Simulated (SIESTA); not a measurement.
Write the native input for SIESTA 5.4.2 that does the following.

| Quantity | Value |
| --- | --- |
| Task | phonons |
| Functional | VV10 |
| Potentials or basis | unnamed-code NC with PseudoDojo 0.4 standard (PBE and LDA files) |
| Basis | DZP (energy shift 0.01 Ry) |
| Grid cutoff | 1200 Ry |
| Energy shift | 0.01 Ry |
| k mesh | 6 × 6 × 6 |
| Occupations | fermi-dirac, width 0.05 eV |
| Spin | no spin polarisation |
| Pp xc | lda |
| Displacement | 0.04 bohr |

The system is LaS.

```
La S
1.0
     0.00000    2.98090    2.98090
     2.98090    0.00000    2.98090
     2.98090    2.98090    0.00000
La S
1 1
Direct
  0.00000 0.00000 0.00000
  0.50000 0.50000 0.50000
```

The cell isn't the ideal one: relaxed by the run before.

These files were run (other wordings do the same):

LaS.fdf

```
SystemName                      LaS
SystemLabel                     LaS
NumberOfSpecies                 2
NumberOfAtoms                   2
%block ChemicalSpeciesLabel
  1  57 La
  2  16 S
%endblock ChemicalSpeciesLabel

LatticeConstant                 1.0 Ang
%block LatticeVectors
     0.0000000000     2.9809030000     2.9809030000
     2.9809030000     0.0000000000     2.9809030000
     2.9809030000     2.9809030000     0.0000000000
%endblock LatticeVectors
AtomicCoordinatesFormat         Fractional
%block AtomicCoordinatesAndAtomicSpecies
     0.0000000000     0.0000000000     0.0000000000  1  La
     0.5000000000     0.5000000000     0.5000000000  2  S
%endblock AtomicCoordinatesAndAtomicSpecies

%block kgrid.MonkhorstPack
    6   0   0  0.0
    0   6   0  0.0
    0   0   6  0.0
%endblock kgrid.MonkhorstPack
XC.Functional                   VDW
XC.Authors                      VV
PAO.BasisSize                   DZP
PAO.EnergyShift                 0.01 Ry
Mesh.Cutoff                     1200 Ry
OccupationFunction              FD
ElectronicTemperature           0.05 eV
MaxSCFIterations                120
SCF.MustConverge                false
SCF.Mixer.Method                Pulay
SCF.Mixer.Weight                0.25
SCF.Mixer.History               8
SCF.DM.Tolerance                1.0e-05
SCF.H.Tolerance                 1.0e-04 eV
WriteForces                     true
Charge.Mulliken                 end
MD.TypeOfRun                    FC
FC.First                        1
FC.Last                         2
FC.Displacement                 0.04 Bohr
```

vibra.fdf

```
SystemLabel                     LaS
NumberOfAtoms                   2
LatticeConstant                 1.0 Ang
%block LatticeVectors
     0.0000000000     2.9809030000     2.9809030000
     2.9809030000     0.0000000000     2.9809030000
     2.9809030000     2.9809030000     0.0000000000
%endblock LatticeVectors
AtomicCoordinatesFormat         NotScaledCartesianAng
%block AtomicCoordinatesAndAtomicSpecies
     0.0000000000     0.0000000000     0.0000000000 1 138.9055
     2.9809030000     2.9809030000     2.9809030000 2 32.0600
%endblock AtomicCoordinatesAndAtomicSpecies
SuperCell_1                     0
SuperCell_2                     0
SuperCell_3                     0
AtomicDispl                     0.04 Bohr
BandLinesScale                  ReciprocalLatticeVectors
%block BandLines
  1  0.0 0.0 0.0  \Gamma
%endblock BandLines
```

Potentials or basis: unnamed-code NC with PseudoDojo 0.4 standard (PBE and LDA files), DZP (energy shift 0.01 Ry).

Launch:

```sh
$ siesta LaS.fdf > LaS.out 2>&1
$ vibra < vibra.fdf > vibra.out
```

It gave:

```yaml
Highest_phonon_frequency_at_Γ_LO-TO_splitting_left_out: 258 cm⁻¹
```

Caveat: the non-local part is tabulated coarsely and may be off by about a percent.

Wall time 22 min on 1 thread of Intel(R) Xeon(R) 6975P-C (Granite Rapids) (shared host), peak memory 0.59 GiB.
